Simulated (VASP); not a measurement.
# TiAl2 (Cmmm) in VASP: single point with PBE

Aim: the single point of TiAl2 with PBE.

Program: VASP 6.6.1. These are calculated values, not measurements. Logs are shortened: lines on timing, memory, paths and dates and some standing lists are left out, and cuts for length are marked.

**1. Starting point**

The structure is orthorhombic, space group Cmmm (No. 65). Conventional cell: a = 3.911 Å, b = 12.076 Å, c = 3.989 Å, α = 90.00°, β = 90.00°, γ = 90.00°. Ti (site symmetry m2m) is surrounded by 10 Al at 2.72 to 2.87 Å and 2 Ti at 2.98 Å. Al (site symmetry mmm) has 4 Ti at 2.72 Å and 8 Al at 2.79 to 2.88 Å as nearest neighbours. Al (site symmetry mmm) is surrounded by 4 Ti at 2.75 Å and 8 Al at 2.79 to 2.86 Å. Around Al (site symmetry m2m) lie 6 Al at 2.71 to 2.88 Å and 6 Ti at 2.80 to 2.87 Å.

The cell comes from a database or a generator and needn't be the stable form of this composition.

**2. Single point, PBE**

The input, INCAR:

```
SYSTEM = TiAl2
PREC = Accurate ; ENCUT = 520
EDIFF = 1E-6 ; ISMEAR = 0
SIGMA = 0.1 ; LREAL = .FALSE.
LASPH = .TRUE. ; NELM = 100
ALGO = Fast ; ISIF = 2
LWAVE = .FALSE. ; LCHARG = .TRUE.
GGA = PE ; LELF = .TRUE.
LVHAR = .TRUE. ; NBANDS = 27
```

The input, KPOINTS:

```
regular mesh
0
G
  6 6 4
  0 0 0
```

The input, POSCAR:

```
TiAl2
1.0
    1.9554680000     -6.0377690000      0.0000000000
    1.9554680000      6.0377690000      0.0000000000
    0.0000000000      0.0000000000      3.9889420000
Ti Al
2 4
Direct
    0.8433440000      0.1566560000      0.0000000000
    0.1566560000      0.8433440000      0.0000000000
    0.5000000000      0.5000000000      0.0000000000
    0.0000000000      0.0000000000      0.5000000000
    0.6723500000      0.3276500000      0.5000000000
    0.3276500000      0.6723500000      0.5000000000
```

Potentials or basis: VASP PAW PBE potentials, release 64 (Ti_sv, Al).

Command:

```
> cat potpaw_PBE.64/Ti_sv/POTCAR potpaw_PBE.64/Al/POTCAR > POTCAR
> mpirun -np 1 vasp_std > vasp.out
```

OUTCAR:

```text
SYSTEM = TiAl2
   PREC = Accurate
   ENCUT = 520
   EDIFF = 1E-6
   ISMEAR = 0
   LREAL = .FALSE.
   LASPH = .TRUE.
   NELM = 100
   ISIF = 2
   GGA = PE

 ion  position               nearest neighbor table
   1  0.843  0.157  0.000-   3 2.72   3 2.72   4 2.75   4 2.75   6 2.80   6 2.80   6 2.80   6 2.80
                             5 2.87   5 2.87
   2  0.157  0.843  0.000-   3 2.72   3 2.72   4 2.75   4 2.75   5 2.80   5 2.80   5 2.80   5 2.80
                             6 2.87   6 2.87
   3  0.500  0.500  0.000-   2 2.72   1 2.72   2 2.72   1 2.72   4 2.79   4 2.79   4 2.79   4 2.79
                             6 2.88   5 2.88   5 2.88   6 2.88
   4  0.000  0.000  0.500-   1 2.75   2 2.75   1 2.75   2 2.75   3 2.79   3 2.79   3 2.79   3 2.79
                             5 2.86   6 2.86   5 2.86   6 2.86
   5  0.672  0.328  0.500-   6 2.71   6 2.71   2 2.80   2 2.80   2 2.80   2 2.80   4 2.86   4 2.86
                             1 2.87   1 2.87   3 2.88   3 2.88
   6  0.328  0.672  0.500-   5 2.71   5 2.71   1 2.80   1 2.80   1 2.80   1 2.80   4 2.86   4 2.86
                             2 2.87   2 2.87   3 2.88   3 2.88

  LATTYP: Found a base centered orthorhombic cell.
 ALAT       =     3.9109360000
 B/A-ratio  =     3.0876337531
 C/A-ratio  =     1.0199456089

  Lattice vectors:

 A1 = (   1.9554680000,  -6.0377690000,   0.0000000000)
 A2 = (   1.9554680000,   6.0377690000,   0.0000000000)
 A3 = (   0.0000000000,   0.0000000000,   3.9889420000)

Analysis of symmetry for initial positions (statically):
=====================================================================
 Subroutine PRICEL returns:
 Original cell was already a primitive cell.

 Routine SETGRP: Setting up the symmetry group for a
 base centered orthorhombic supercell.

 Subroutine GETGRP returns: Found  8 space group operations
 (whereof  8 operations were pure point group operations)
 out of a pool of  8 trial point group operations.

The static configuration has the point symmetry D_2h.

Analysis of symmetry for dynamics (positions and initial velocities):
=====================================================================
 Subroutine PRICEL returns:
 Original cell was already a primitive cell.

 Routine SETGRP: Setting up the symmetry group for a
 base centered orthorhombic supercell.

 Subroutine GETGRP returns: Found  8 space group operations
 (whereof  8 operations were pure point group operations)
 out of a pool of  8 trial point group operations.

The dynamic configuration has the point symmetry D_2h.

 Subroutine INISYM returns: Found  8 space group operations
 (whereof  8 operations are pure point group operations),
 and found     1 'primitive' translations

----------------------------------------------------------------------------------------

                                     Primitive cell

  volume of cell :      94.1922

  direct lattice vectors                    reciprocal lattice vectors
     1.955468000 -6.037769000  0.000000000     0.255693266 -0.082812045  0.000000000
     1.955468000  6.037769000  0.000000000     0.255693266  0.082812045  0.000000000
     0.000000000  0.000000000  3.988942000     0.000000000  0.000000000  0.250693041

  length of vectors
     6.346535243  6.346535243  3.988942000     0.268769197  0.268769197  0.250693041

  position of ions in fractional coordinates (direct lattice)
     0.843344000  0.156656000  0.000000000
     0.156656000  0.843344000  0.000000000
     0.500000000  0.500000000  0.000000000
     0.000000000  0.000000000  0.500000000
     0.672350000  0.327650000  0.500000000
     0.327650000  0.672350000  0.500000000

  ion indices of the primitive-cell ions
   primitive index   ion index
                 1           1
                 2           2
                 3           3
                 4           4
                 5           5
                 6           6

----------------------------------------------------------------------------------------

 KPOINTS: regular mesh

Automatic generation of k-mesh.
 Grid dimensions read from file:
 generate k-points for:    6    6    4

 Generating k-lattice:

  Cartesian coordinates                     Fractional coordinates (reciprocal lattice)
     0.042615544 -0.013802008  0.000000000     0.166666667  0.000000000  0.000000000
     0.042615544  0.013802008  0.000000000     0.000000000  0.166666667  0.000000000
     0.000000000  0.000000000  0.062673260     0.000000000  0.000000000  0.250000000

  Length of vectors
     0.044794866  0.044794866  0.062673260

  Shift w.r.t. Gamma in fractional coordinates (k-lattice)
     0.000000000  0.000000000  0.000000000

 Subroutine IBZKPT returns following result:
 ===========================================

 Found     39 irreducible k-points:

 Following reciprocal coordinates:
            Coordinates               Weight
  0.000000  0.000000  0.000000      1.000000
  0.166667  0.000000  0.000000      4.000000
  0.333333 -0.000000  0.000000      4.000000
  0.500000  0.000000  0.000000      2.000000
  0.166667  0.166667  0.000000      2.000000
  0.333333  0.166667  0.000000      4.000000
[... 16 lines left out ...]
  0.333333  0.333333  0.250000      4.000000
  0.500000  0.333333  0.250000      8.000000
 [... further k-points ...]
   k-points           NKPTS =     39   k-points in BZ     NKDIM =     39   number of bands    NBANDS=     27
   number of dos      NEDOS =    301   number of ions     NIONS =      6
   total plane-waves  NPLWV =  69120
   dimension x,y,z NGX =    48 NGY =   48 NGZ =   30
   dimension x,y,z NGXF=    96 NGYF=   96 NGZF=   60
   ions per type =               2   4
   NGX,Y,Z   is equivalent  to a cutoff of  12.57, 12.57, 12.50 a.u.
   NGXF,Y,Z  is equivalent  to a cutoff of  25.15, 25.15, 25.01 a.u.
 SYSTEM =  TiAl2
   PREC   = accura    normal or accurate (medium, high low for compatibility)
   ISTART =      0    job   : 0-new  1-cont  2-samecut
   ICHARG =      2    charge: 1-file 2-atom 10-const
   ISPIN  =      1    spin polarized calculation?
   LNONCOLLINEAR =      F non collinear calculations
   LSORBIT =      F    spin-orbit coupling
   LASPH  =      T    aspherical Exc in radial PAW
   ENCUT  =  520.0 eV  38.22 Ry    6.18 a.u.  11.80 11.80  7.42*2*pi/ulx,y,z
   NELM   =    100;   NELMIN=  2; NELMDL= -5     # of ELM steps
   EDIFF  = 0.1E-05   stopping-criterion for ELM
   LREAL  =      F    real-space projection
   EDIFFG = 0.1E-04   stopping-criterion for IOM
   NSW    =      0    number of steps for IOM
   IBRION =     -1    ionic relax: 0-MD 1-quasi-New 2-CG
   NFREE  =      0    steps in history (QN), initial steepest desc. (CG)
   ISIF   =      2    stress and relaxation
   ISYM   =      2    0-nonsym 1-usesym 2-fastsym
   POTIM  = 0.5000    time-step for ionic-motion
   TEBEG  =    0.0;   TEEND  =   0.0 temperature during run
   PSTRESS=    0.0 pullay stress
   NELECT =      36.0000    total number of electrons
   NUPDOWN=      -1.0000    fix difference up-down
   EMIN   =  10.00;   EMAX   =-10.00  energy-range for DOS
   EFERMI =   0.00;   METHOD = LEGACY
   ISMEAR =     0;   SIGMA  =   0.10  broadening in eV -4-tet -1-fermi 0-gaus
   EFERMI_NEDOS =   21; number of points for ismear=-14 and -15
   IALGO  =     68    algorithm
   IMIX   =      4    mixing-type and parameters
     AMIX     =   0.40;   BMIX     =  1.00
     AMIX_MAG =   1.60;   BMIX_MAG =  1.00
  volume/ion in A,a.u.               =      15.70       105.94
  Fermi-wavevector in a.u.,A,eV,Ry     =   1.188057  2.245103 19.204351  1.411480
  Thomas-Fermi vector in A             =   2.324195
   LORBIT       =      0    0 simple, 1 ext, 2 COOP (PROOUT), +10 PAW based schemes
   GGA     = PE    functional components
   LHFCALC =     F    Hartree Fock is set to
   AEXX    =    0.0000 exact exchange contribution
   IVDW    =     0    specifies the selected vdW correction
   LEPSILON=     F    determine dielectric tensor
   LRPA    =     F    only Hartree local field effects (RPA)
 non-spin polarized calculation
 RMM-DIIS sequential band-by-band and
 Gauss-broadening in eV      SIGMA  =   0.10
  energy-cutoff  :      520.00
  volume of cell :       94.19
 maximum number of plane-waves:      2574
   NGX = 23   NGY = 23   NGZ = 15

 number of electron      35.9999994 magnetization

 Free energy of the ion-electron system (eV)
  ---------------------------------------------------
  ext. energy  EPLUGINS =         0.00000000
  ---------------------------------------------------
  free energy    TOTEN  =       -33.20772718 eV

  energy without entropy =      -33.19464634  energy(sigma->0) =      -33.20118676

 E-fermi :   8.6714     XC(G=0): -10.9079

 val. band max:        8.6387485054   @ k =   0.0000   0.0000   0.2500
 cond. band min:       8.7012884267   @ k =  -0.1667   0.1667   0.2500
 fundamental gap:      0.0625399213
 Fermi energy:         8.6714361745

 k-point     1 :       0.0000    0.0000    0.0000
  band No.  band energies     occupation
      1     -48.0424      2.00000
      2     -48.0120      2.00000
      3     -24.4054      2.00000
      4     -24.3717      2.00000
      5     -24.3558      2.00000
      6     -24.3356      2.00000
[... 19 lines left out ...]
     26      12.1602      0.00000
     27      12.7333      0.00000

 k-point     2 :       0.1667    0.0000    0.0000
  band No.  band energies     occupation
      1     -48.0402      2.00000
      2     -48.0138      2.00000
      3     -24.4028      2.00000
      4     -24.3736      2.00000
      5     -24.3577      2.00000
      6     -24.3445      2.00000
[... 19 lines left out ...]
     26      12.7417      0.00000
     27      13.8067      0.00000

 k-point     3 :       0.3333   -0.0000    0.0000
  band No.  band energies     occupation
      1     -48.0342      2.00000
      2     -48.0189      2.00000
      3     -24.3958      2.00000
      4     -24.3789      2.00000
      5     -24.3650      2.00000
      6     -24.3597      2.00000
[... 19 lines left out ...]
     26      12.1566      0.00000
     27      12.9959      0.00000

 k-point     4 :       0.5000    0.0000    0.0000
  band No.  band energies     occupation
      1     -48.0267      2.00000
      2     -48.0259      2.00000
      3     -24.3876      2.00000
      4     -24.3864      2.00000
      5     -24.3708      2.00000
      6     -24.3659      2.00000
[... 19 lines left out ...]
     26      11.8466      0.00000
     27      12.9660      0.00000

 k-point     5 :       0.1667    0.1667    0.0000
  band No.  band energies     occupation
      1     -48.0343      2.00000
      2     -48.0187      2.00000
      3     -24.3961      2.00000
      4     -24.3786      2.00000
      5     -24.3664      2.00000
      6     -24.3595      2.00000
[... 19 lines left out ...]
     26      12.7527      0.00000
     27      12.9774      0.00000

 k-point     6 :       0.3333    0.1667    0.0000
  band No.  band energies     occupation
      1     -48.0267      2.00000
      2     -48.0259      2.00000
      3     -24.3876      2.00000
      4     -24.3864      2.00000
      5     -24.3717      2.00000
      6     -24.3649      2.00000
[... 444 lines left out ...]
      1     -48.0395      2.00000
      2     -48.0138      2.00000
      3     -24.4116      2.00000
      4     -24.3821      2.00000
      5     -24.3512      2.00000
      6     -24.3443      2.00000
[... 19 lines left out ...]
     26      12.6009      0.00000
     27      12.9725      0.00000

 k-point    22 :      -0.1667    0.1667    0.2500
  band No.  band energies     occupation
      1     -48.0419      2.00000
      2     -48.0119      2.00000
      3     -24.4148      2.00000
      4     -24.3799      2.00000
      5     -24.3509      2.00000
      6     -24.3352      2.00000
[... 19 lines left out ...]
     26      12.1851      0.00000
     27      13.3386      0.00000

 k-point    23 :       0.3333    0.3333    0.2500
  band No.  band energies     occupation
      1     -48.0332      2.00000
      2     -48.0192      2.00000
      3     -24.4035      2.00000
      4     -24.3881      2.00000
      5     -24.3636      2.00000
      6     -24.3551      2.00000
[... 19 lines left out ...]
     26      11.8650      0.00000
     27      11.9164      0.00000

 k-point    24 :       0.5000    0.3333    0.2500
  band No.  band energies     occupation
      1     -48.0391      2.00000
      2     -48.0142      2.00000
      3     -24.4109      2.00000
      4     -24.3828      2.00000
      5     -24.3466      2.00000
      6     -24.3439      2.00000
[... 19 lines left out ...]
     26      12.1992      0.00000
     27      12.6437      0.00000

 [... further k-points ...]

------------------------ aborting loop because EDIFF is reached ----------------------------------------

  FORCE on cell =-STRESS in cart. coord.  units (eV):
  Direction    XX          YY          ZZ          XY          YZ          ZX
  --------------------------------------------------------------------------------------
  -------------------------------------------------------------------------------------
  Total        1.0866448      0.9364480      1.2190876     -0.0000000      0.0000000      0.0000000
  in kB       18.4834588     15.9286632     20.7362663     -0.0000000      0.0000000      0.0000000
  external PRESSURE =      18.3827961 kB  Pullay stress =       0.0000000 kB

 VOLUME and BASIS-vectors are now :
 -----------------------------------------------------------------------------
  energy-cutoff  :      520.00
  volume of cell :       94.19
      direct lattice vectors                 reciprocal lattice vectors
     1.955468000 -6.037769000  0.000000000     0.255693266 -0.082812045  0.000000000
     1.955468000  6.037769000  0.000000000     0.255693266  0.082812045  0.000000000
     0.000000000  0.000000000  3.988942000     0.000000000  0.000000000  0.250693041

 POSITION                                       TOTAL-FORCE (eV/Angst)
 -----------------------------------------------------------------------------------
      1.95547     -4.14606      0.00000         0.000000      0.001017     -0.000000
      1.95547      4.14606      0.00000         0.000000     -0.001017      0.000000
      1.95547      0.00000      0.00000        -0.000000      0.000000     -0.000000
      0.00000      0.00000      1.99447         0.000000      0.000000     -0.000000
      1.95547     -2.08122      1.99447         0.000000     -0.033309     -0.000000
      1.95547      2.08122      1.99447         0.000000      0.033309      0.000000
 -----------------------------------------------------------------------------------
    total drift:                               -0.000000     -0.000000     -0.000000

  FREE ENERGIE OF THE ION-ELECTRON SYSTEM (eV)
  ---------------------------------------------------
  free  energy   TOTEN  =       -33.2077271835 eV

  energy  without entropy=      -33.1946463395  energy(sigma->0) =      -33.20118676
```

It took 9 min on 1 thread of Intel Xeon Platinum 8375C at 2.90GHz (Ice Lake), shared host; peak memory 0.28 GiB.

Results:

```
Free energy            : -33.2077 eV
Pressure               : 1.8 GPa
Largest force          : 0.033 eV/Å
Band gap on the k mesh : none (metal or under the smearing width)
```

Forces on the atoms (eV/Å):
```
Ti   0.000  0.001  0.000
Ti   0.000 -0.001  0.000
Al   0.000  0.000  0.000
Al   0.000  0.000  0.000
Al   0.000 -0.033  0.000
Al   0.000  0.033  0.000
```

Stress tensor (GPa, compression positive):
```
1.85 0.00 0.00
0.00 1.59 0.00
0.00 0.00 2.07
```

Levels at points of the mesh, in eV from the Fermi level:
```csv
k point,band 14,band 15,band 16,band 17,band 18,band 19,band 20,band 21,band 22,band 23
"(0.00, 0.00, 0.00)",-1.73,-1.64,-0.75,-0.56,-0.48,0.34,0.52,0.82,0.98,1.02
"(0.50, 0.00, 0.00)",-1.97,-1.69,-1.31,-0.99,-0.30,0.80,1.13,1.27,1.45,1.76
"(0.50, 0.50, 0.00)",-2.03,-1.78,-1.27,-0.73,-0.55,0.21,1.16,1.19,1.19,1.55
"(0.00, 0.00, 0.50)",-2.57,-1.57,-0.85,-0.22,0.05,0.58,1.01,1.09,1.33,1.36
"(0.50, 0.00, 0.50)",-3.63,-2.48,-1.76,-1.54,-1.13,-0.58,1.23,1.28,1.32,1.57
"(0.50, 0.50, 0.50)",-2.09,-2.00,-0.86,0.06,0.83,0.93,1.36,1.45,1.71,1.72
```

Caveat: the k mesh is coarse (spacing up to 0.39 Å⁻¹), so the values aren't converged.
